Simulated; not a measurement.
**LaYO3: properties at the relaxed cell**

The task here is to estimate one member of a computed series from the others.

Method: DFT PBE, scalar-relativistic, plane waves, PAW.

## The system as given

It takes space group Pnma (No. 62, orthorhombic). The conventional cell has a = 6.108 Å, b = 8.594 Å, c = 5.904 Å, α = 90.00°, β = 90.00°, γ = 90.00°. Around La (site symmetry m) lie 4 O at 2.37 to 2.54 Å. Around Y (site symmetry -1) lie 6 O at 2.25 to 2.31 Å. O (site symmetry 1) is surrounded by 2 Y at 2.25 to 2.27 Å and 1 La at 2.38 Å. O (site symmetry m) is surrounded by 2 Y at 2.31 Å and 2 La at 2.37 to 2.54 Å.

As a file:

```xyz
20
Lattice="6.1079 0.0000 0.0000 0.0000 8.5937 0.0000 0.0000 0.0000 5.9040" Properties=species:S:1:pos:R:3 pbc="T T T"
La    2.7632    2.1484    5.8087
La    0.2908    6.4453    2.8567
La    5.8171    2.1484    3.0474
La    3.3447    6.4453    0.0953
Y     0.0000    0.0000    0.0000
Y     3.0539    0.0000    2.9520
Y     3.0539    4.2968    2.9520
Y     0.0000    4.2968    0.0000
O     1.1859    0.6038    4.0887
O     1.8681    7.9899    1.1367
O     4.2398    3.6931    4.7673
O     4.9220    4.9006    1.8153
O     4.9220    7.9899    1.8153
O     4.2398    0.6038    4.7673
O     1.8681    4.9006    1.1367
O     1.1859    3.6931    4.0887
O     0.3734    2.1484    0.7744
O     2.6805    6.4453    3.7265
O     3.4274    2.1484    2.1776
O     5.7345    6.4453    5.1296
```

It goes back to an entry of the Materials Project.

This cell was relaxed beforehand with the same method: volume 15.49 Å³/atom, gap on the mesh 4.39 eV.

Set-up of the first run:

File input.yaml:

```yaml
crystal:
  lattice:
    - [6.1078989967, 0.0, 0.0]
    - [0.0, 8.5936710781, 0.0]
    - [0.0, 0.0, 5.9040245291]
  atoms:
    - { symbol: La, position: [0.4523914121, 0.25, 0.9838514863] }
    - { symbol: La, position: [0.0476085879, 0.75, 0.4838514863] }
    - { symbol: La, position: [0.9523914121, 0.25, 0.5161485137] }
    - { symbol: La, position: [0.5476085879, 0.75, 0.0161485137] }
    - { symbol: "Y", position: [0.0, 0.0, 0.0] }
    - { symbol: "Y", position: [0.5, 0.0, 0.5] }
    - { symbol: "Y", position: [0.5, 0.5, 0.5] }
    - { symbol: "Y", position: [0.0, 0.5, 0.0] }
    - { symbol: O, position: [0.1941558441, 0.0702571719, 0.6925271207] }
    - { symbol: O, position: [0.3058441559, 0.9297428281, 0.1925271207] }
    - { symbol: O, position: [0.6941558441, 0.4297428281, 0.8074728793] }
    - { symbol: O, position: [0.8058441559, 0.5702571719, 0.3074728793] }
    - { symbol: O, position: [0.8058441559, 0.9297428281, 0.3074728793] }
    - { symbol: O, position: [0.6941558441, 0.0702571719, 0.8074728793] }
    - { symbol: O, position: [0.3058441559, 0.5702571719, 0.1925271207] }
    - { symbol: O, position: [0.1941558441, 0.4297428281, 0.6925271207] }
    - { symbol: O, position: [0.061136303, 0.25, 0.131171626] }
    - { symbol: O, position: [0.438863697, 0.75, 0.631171626] }
    - { symbol: O, position: [0.561136303, 0.25, 0.368828374] }
    - { symbol: O, position: [0.938863697, 0.75, 0.868828374] }
basis:
  ecutwfc: 420
kpoints:
  mp_grid: { grid: [4, 4, 4] }
hamiltonian:
  xc: pbesol
scf:
  occupations: { method: gaussian, width: 0.02 }
output:
  forces: true
  stress: true
  eigenvalues: true
  write_density: true
  write_potential: true
  elf: true
  volumetric_format: npy
relax:
  adjacent_minimum: "off"
  f_tol: 0.005
  max_steps: 50
  cell: { stress_tol: 0.05 }
```

Started as:

```sh
$ dft run input.yaml --threads 8 --pin off --max-ram 22528MiB --backend cpu --events-out ev --progress --plain --runs-dir out
```

Among the steps run: The cell under PBEsol; The cell under PBE+D3(BJ); Relaxing with LDA.

One table of the session follows, with a row left open; its other results are not shown here.

It belongs to the step «One structure, several functionals». 

```
functional  a (Å)  b (Å)  c (Å)  volume (Å³/atom)  gap on the mesh (eV)
       PBE  6.108  8.594  5.904             15.49                  4.39
    PBEsol  6.043  8.473  5.841             14.95                  4.39
PBE+D3(BJ)  6.078  8.512  5.872             15.19                  4.41
       LDA      ?      ?      ?                 ?                     ?
```

**Question.** Estimate the row for LDA.

As computed: a (Å): 5.999; b (Å): 8.382; c (Å): 5.797; volume (Å³/atom): 14.58; gap on the mesh (eV): 4.36. In the column «a (Å)» it is the lowest.

Wall times with 20 atoms in the input, where recorded: PBE cell relaxation, 63 s; PBEsol cell relaxation, 87 s; PBE+D3(BJ) cell relaxation, 90 s; LDA cell relaxation, 95 s. They ran on 8 threads of AMD EPYC 7R43 (Zen 3). The times give a sense of scale, and aren't a controlled comparison. The hosts were shared, so the times are rough. The program was a development build.
